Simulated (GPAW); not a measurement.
CdSe (Cadmoselite):

```xyz
4
Lattice="4.3000 0.0000 0.0000 -2.1500 3.7239 0.0000 0.0000 0.0000 7.0200" Properties=species:S:1:pos:R:3 pbc="T T T"
Cd    2.1500    1.2413    3.5100
Cd    0.0000    2.4826    0.0000
Se    2.1500    1.2413    6.2127
Se    0.0000    2.4826    2.7027
```

```yaml
Program: GPAW 26.7.0
Task: relaxation of cell and atoms
Functional: PBEsol
Dispersion: D3(BJ)+ATM
Potentials_or_basis: PAW data sets generated in the run's folder for this functional
Cutoff: 600 eV
Basis: pw
k_mesh: 5 × 5 × 3
Occupations: fermi-dirac, width 0.05 eV
Spin: no spin polarisation
```

At the start: pressure -1.5 GPa; volume 28.10 Å³/atom.

Task: Where does the relaxation end?

Result: Over 9 steps the energy falls by 8.8 meV/atom and the volume is 27.27 Å³/atom (-3.0 %); space group P6_3mc (No. 186, to 0.05 Å).

The path:
| step | energy change (eV) | largest force (eV/Å) | pressure (GPa) | volume (Å³) |
| --- | --- | --- | --- | --- |
| 1 | 0.0000 | 0.2692 | -1.48 | 112.41 |
| 2 | -0.0076 | 0.2380 | -1.37 | 112.10 |
| 3 | -0.0317 | 0.1165 | -0.13 | 109.41 |
| 4 | -0.0337 | 0.0136 | -0.41 | 109.91 |
| 5 | -0.0341 | 0.0176 | -0.33 | 109.77 |
| 6 | -0.0349 | 0.0077 | 0.00 | 109.12 |
| 7 | -0.0350 | 0.0045 | 0.04 | 109.05 |
| 8 | -0.0350 | 0.0112 | 0.03 | 109.05 |
| 9 | -0.0351 | 0.0157 | 0.03 | 109.06 |

Final structure:
```
Cd Se
1.0
     4.26401    0.00000    0.00000
    -2.13201    3.69274    0.00000
     0.00000    0.00000    6.92656
Cd Se
2 2
Direct
  0.66667 0.33333 0.50399
  0.33333 0.66667 0.00399
  0.66667 0.33333 0.88101
  0.33333 0.66667 0.38101
```

Caveat: the real-space grid changes only in steps as the cell moves.

Time and hardware: a run of the GPAW calculation behind this (4 atoms in its input) took 1.8 min (wall time) on one thread of Intel Xeon 6975P-C (Granite Rapids). The host was shared, so the time is rough.
